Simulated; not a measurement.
Input for the program (plane-wave DFT, PAW):

```yaml
crystal:
  lattice:
    - [7.4679244598, 1.0e-10, 0.0]
    - [-3.73396223, 6.4674122957, 0.0]
    - [0.0, 0.0, 6.8821925426]
  atoms:
    - { symbol: Zr, position: [0.0, 0.0, 0.0] }
    - { symbol: Zr, position: [0.0, 0.5, 0.0] }
    - { symbol: Zr, position: [0.5, 0.0, 0.0] }
    - { symbol: Zr, position: [0.5, 0.5, 0.0] }
    - { symbol: Se, position: [0.1687724038, 0.3375448077, 0.2353331814] }
    - { symbol: Se, position: [0.1687724038, 0.8312275962, 0.2353331814] }
    - { symbol: Se, position: [0.6666666667, 0.3333333333, 0.2351624559] }
    - { symbol: Se, position: [0.6624551923, 0.8312275962, 0.2353331814] }
    - { symbol: Se, position: [0.3375448077, 0.1687724038, 0.7646668186] }
    - { symbol: Se, position: [0.3333333333, 0.6666666667, 0.7648375441] }
    - { symbol: Se, position: [0.8312275962, 0.1687724038, 0.7646668186] }
    - { symbol: Se, position: [0.8312275962, 0.6624551923, 0.7646668186] }
    - { symbol: Na, position: [0.0, 0.0, 0.5] }
basis:
  ecutwfc: 420
kpoints:
  mp_grid: { grid: [6, 6, 6] }
hamiltonian:
  xc: pbe
  dispersion: d3bj
scf:
  occupations: { method: gaussian, width: 0.1 }
output:
  forces: true
  stress: true
  eigenvalues: true
relax:
  adjacent_minimum: "off"
  f_tol: 0.025
  max_steps: 70
  cell: { stress_tol: 0.12 }
```

Command:
```bash
dft run input.yaml --threads 2 --pin off --max-ram 5120MiB --backend cpu --events-out ev --progress --plain --runs-dir out
```

Level of theory: DFT PBE+D3(BJ), scalar-relativistic, plane waves, PAW.

Part of what the program printed, abridged (iterations and final results):

```
SCF iter   1: F=—  HF=-61996.855804 eV  |F-HF|=—  |Δ(HF+E_count)|=         —  Δρ=2.39e-3  dr2=2.67e-2  ethr=1.77e-3  ⟨swp⟩=5.3  Hψ=14368  notcnv=0  defer=22
SCF iter   2: F=—  HF=-61996.852870 eV  |F-HF|=—  |Δ(HF+E_count)|=   2.93e-3  Δρ=1.21e-3  dr2=6.03e-3  ethr=1.44e-5  ⟨swp⟩=2.0  Hψ=7480  notcnv=0  defer=26
SCF iter   3: F=—  HF=-61996.851475 eV  |F-HF|=—  |Δ(HF+E_count)|=   1.40e-3  Δρ=3.16e-4  dr2=5.27e-4  ethr=3.26e-6  ⟨swp⟩=2.0  Hψ=5415  notcnv=0  defer=26
SCF iter   4: F=—  HF=-61996.851332 eV  |F-HF|=—  |Δ(HF+E_count)|=   1.43e-4  Δρ=7.60e-5  dr2=2.59e-5  ethr=2.85e-7  ⟨swp⟩=2.0  Hψ=5413  notcnv=0  defer=26
SCF iter   5: F=—  HF=-61996.851334 eV  |F-HF|=—  |Δ(HF+E_count)|=   2.10e-6  Δρ=2.34e-5  dr2=3.29e-6  ethr=1.40e-8  ⟨swp⟩=2.0  Hψ=5905  notcnv=0  defer=26
SCF iter   6: F=—  HF=-61996.851334 eV  |F-HF|=—  |Δ(HF+E_count)|=   7.35e-9  Δρ=7.62e-6  dr2=3.70e-7  ethr=1.78e-9  ⟨swp⟩=2.0  Hψ=5422  notcnv=0  defer=26
SCF iter   7: F=-61996.851334 eV  HF=-61996.851334 eV  |F-HF|=3.78e-8  |Δ(HF+E_count)|=   1.46e-8  Δρ=2.52e-6  dr2=5.14e-8  ethr=5.41e-11  ⟨swp⟩=9.0  Hψ=15560  notcnv=0
SCF 1 converged in 7 iterations: F = -61996.851334 eV  dr2 = 5.14e-8
relax step   1: F+E_penalty+E_count = -61996.85133382 eV  Δ(F+E_penalty+E_count) = +0.000e0 eV  max|allowed force component| = 1.253e-2 eV/Å  Δτ_max = 0.0000 Å  P = -0.030 GPa  Ω = 332.397 Å³  (7 SCF iters, dr2 threshold 1.00e-7 eV, accepted)
Initial density: handed on by an earlier stage of this run
Initial wavefunctions: pseudopotential atomic-orbital guess (no wavefunctions were taken with the density)
SCF iter   1: F=—  HF=-61996.851360 eV  |F-HF|=—  |Δ(HF+E_count)|=         —  Δρ=2.54e-6  dr2=4.75e-8  ethr=7.14e-9  ⟨swp⟩=4.0  Hψ=25648  notcnv=0
SCF iter   2: F=—  HF=-61996.851334 eV  |F-HF|=—  |Δ(HF+E_count)|=   2.66e-5  Δρ=1.76e-6  dr2=2.59e-8  ethr=2.57e-11  ⟨swp⟩=2.3  Hψ=6988  notcnv=0
SCF iter   3: F=—  HF=-61996.851334 eV  |F-HF|=—  |Δ(HF+E_count)|=   5.14e-9  Δρ=5.49e-7  dr2=1.77e-9  ethr=1.40e-11  ⟨swp⟩=2.0  Hψ=5793  notcnv=0
SCF iter   4: F=-61996.851334 eV  HF=-61996.851334 eV  |F-HF|=1.89e-10  |Δ(HF+E_count)|=  2.76e-10  Δρ=2.20e-7  dr2=2.27e-10  ethr=1.00e-12  ⟨swp⟩=5.8  Hψ=14750  notcnv=0
SCF 2 converged in 4 iterations: F = -61996.851334 eV  dr2 = 2.27e-10
SCF converged after 4 iterations
Free energy (F): -61996.851334 eV
Harris-Foulkes:  -61996.851334 eV  (|F-HF|=1.89e-10)
Internal energy: -61996.828609 eV  (E = F + TS)
E sigma→0 (E₀):  -61996.839971 eV
Entropy (-TS):   -0.022725 eV (-1.748 meV/atom)
Fermi energy:    8.841526 eV
--- Per-component energies (eV) ---
  E_band       = -3832.374719
  E_kinetic    = 2407.821948
  E_local      = -25845.285925  (includes V_loc(G=0)·N_el)
  E_nonlocal   = -4340.339984
  E_hartree    = 12077.366154
  E_xc         = -1526.551537
  E_vxc        = -1608.539475  (∫ρ·V_xc dr)
  E_paw        = -27364.366180  (= ΣΔE_a)
  E_vpaw       = 1399.240850  (= ΣTr[D̂ρ^β])
  E_aug_tail   = -0.004660  (compensation charges beyond the density's cutoff)
  E_ewald      = -17400.698479
  E_disp       = -4.769946  (pairwise vdW)
  E_smearing   = -0.022725  (= −TS)
--- Forces (eV/Å), atoms counted from 1 ---
  atom   1  Zr     0.00000000     0.00000000     0.00000000
  atom   2  Zr     0.00000000     0.00000000     0.00000000
  atom   3  Zr     0.00000000     0.00000000     0.00000000
  atom   4  Zr     0.00000000     0.00000000     0.00000000
  atom   5  Se     0.00000000    -0.00254491    -0.01258837
  atom   6  Se    -0.00220396     0.00127246    -0.01258837
  atom   7  Se     0.00000000     0.00000000     0.00042800
  atom   8  Se     0.00220396     0.00127246    -0.01258837
  atom   9  Se    -0.00220396    -0.00127246     0.01258837
  atom  10  Se     0.00000000     0.00000000    -0.00042800
  atom  11  Se     0.00220396    -0.00127246     0.01258837
  atom  12  Se     0.00000000     0.00254491     0.01258837
  atom  13  Na     0.00000000     0.00000000     0.00000000
--- Stress (GPa, compression-positive) ---
       -0.052043       0.000000       0.000000
        0.000000      -0.052043       0.000000
        0.000000       0.000000       0.013322
  P = ⅓ Tr σ = -0.0303 GPa (-0.303 kbar)
--- Band table (eV; the first three rows and the last of 34) ---
  k-point 0: bands = ["-43.1142", "-41.0171", "-40.9682", "-40.9594", "-40.9594", "-38.6589", "-38.6586", "-38.6586", "-38.6583", "-38.6583", "-38.6562", "-38.6547", "-38.6547", "-38.6542", "-38.6540", "-38.6530", "-38.6530", "-38.6530", "-38.6529", "-38.6524", "-38.6524", "-38.6522", "-38.6522", "-38.6479", "-38.6479", "-38.6478", "-38.6478", "-38.6478", "-38.6475", "-38.6460", "-38.6459", "-38.6459", "-38.6459", "-38.6459", "-38.6459", "-38.5281", "-38.5281", "-38.5269", "-38.5269", "-38.5213", "-38.5213", "-38.5207", "-38.5207", "-38.5207", "-38.5207", "-19.1566", "-19.1566", "-19.1354", "-19.0435", "-18.9910", "-18.9910", "-18.9859", "-18.9768", "-18.9573", "-18.9573", "-18.9281", "-18.9 ...
  k-point 1: bands = ["-43.1142", "-41.0171", "-40.9682", "-40.9594", "-40.9594", "-38.6589", "-38.6586", "-38.6586", "-38.6583", "-38.6583", "-38.6562", "-38.6547", "-38.6547", "-38.6542", "-38.6540", "-38.6530", "-38.6530", "-38.6530", "-38.6528", "-38.6524", "-38.6524", "-38.6522", "-38.6522", "-38.6479", "-38.6479", "-38.6478", "-38.6478", "-38.6478", "-38.6475", "-38.6460", "-38.6459", "-38.6459", "-38.6459", "-38.6459", "-38.6459", "-38.5281", "-38.5281", "-38.5269", "-38.5269", "-38.5213", "-38.5213", "-38.5207", "-38.5207", "-38.5207", "-38.5207", "-19.1566", "-19.1566", "-19.1354", "-19.0433", "-18.9910", "-18.9910", "-18.9859", "-18.9768", "-18.9573", "-18.9573", "-18.9281", "-18.9 ...
  k-point 2: bands = ["-43.1141", "-41.0171", "-40.9682", "-40.9594", "-40.9594", "-38.6589", "-38.6586", "-38.6586", "-38.6583", "-38.6583", "-38.6562", "-38.6547", "-38.6547", "-38.6542", "-38.6540", "-38.6530", "-38.6530", "-38.6530", "-38.6528", "-38.6524", "-38.6524", "-38.6522", "-38.6522", "-38.6479", "-38.6479", "-38.6478", "-38.6478", "-38.6477", "-38.6475", "-38.6460", "-38.6459", "-38.6459", "-38.6459", "-38.6459", "-38.6459", "-38.5281", "-38.5281", "-38.5269", "-38.5269", "-38.5213", "-38.5213", "-38.5207", "-38.5207", "-38.5207", "-38.5207", "-19.1566", "-19.1566", "-19.1354", "-19.0431", "-18.9910", "-18.9910", "-18.9858", "-18.9768", "-18.9573", "-18.9573", "-18.9281", "-18.9 ...
  k-point 33: bands = ["-43.1141", "-41.0166", "-40.9641", "-40.9641", "-40.9593", "-38.6587", "-38.6585", "-38.6585", "-38.6583", "-38.6583", "-38.6568", "-38.6545", "-38.6543", "-38.6543", "-38.6537", "-38.6537", "-38.6529", "-38.6527", "-38.6527", "-38.6525", "-38.6525", "-38.6524", "-38.6524", "-38.6479", "-38.6479", "-38.6478", "-38.6478", "-38.6477", "-38.6477", "-38.6460", "-38.6460", "-38.6459", "-38.6459", "-38.6459", "-38.6458", "-38.5281", "-38.5275", "-38.5275", "-38.5269", "-38.5213", "-38.5213", "-38.5207", "-38.5207", "-38.5207", "-38.5207", "-19.0913", "-19.0913", "-19.0576", "-19.0576", "-19.0543", "-19.0362", "-18.9801", "-18.9801", "-18.9743", "-18.9743", "-18.9736", "-18. ...
--- Relaxed structure (1 steps of the walk, 1 accepted, 1 SCFs on fresh bases) ---
  F+E_penalty+E_count = -61996.85133385 eV   max|allowed force component| = 1.259e-2 eV/Å   (the final SCF, on the basis selected at the relaxed cell)
  cell:  # Å, volume = 332.3971 Å³
    - [7.46792445, 0.0, 0.0]
    - [-3.73396222, 6.46741229, 0.0]
    - [0.0, 0.0, 6.8821925426]
  atoms:
    - { symbol: Zr, position: [0.0, 0.0, 0.0] }
    - { symbol: Zr, position: [0.0, 0.49999999, 0.0] }
    - { symbol: Zr, position: [0.5, 0.0, 0.0] }
    - { symbol: Zr, position: [0.5, 0.49999999, 0.0] }
    - { symbol: Se, position: [0.16877240, 0.33754480, 0.2353331814] }
    - { symbol: Se, position: [0.16877240, 0.83122759, 0.2353331814] }
    - { symbol: Se, position: [0.66666666, 0.33333333, 0.2351624559] }
    - { symbol: Se, position: [0.66245519, 0.83122759, 0.2353331814] }
    - { symbol: Se, position: [0.33754480, 0.16877240, 0.76466681] }
    - { symbol: Se, position: [0.33333333, 0.66666666, 0.7648375441] }
    - { symbol: Se, position: [0.83122759, 0.16877240, 0.76466681] }
    - { symbol: Se, position: [0.83122759, 0.66245519, 0.76466681] }
    - { symbol: Na, position: [0.0, 0.0, 0.5] }
```

The relaxation met its thresholds.

The run took 65 s on 2 threads of Arm Neoverse V2, with other jobs on the host, peak memory 1.3 GiB.

Spin polarisation was left out, and a magnetic state may lie lower.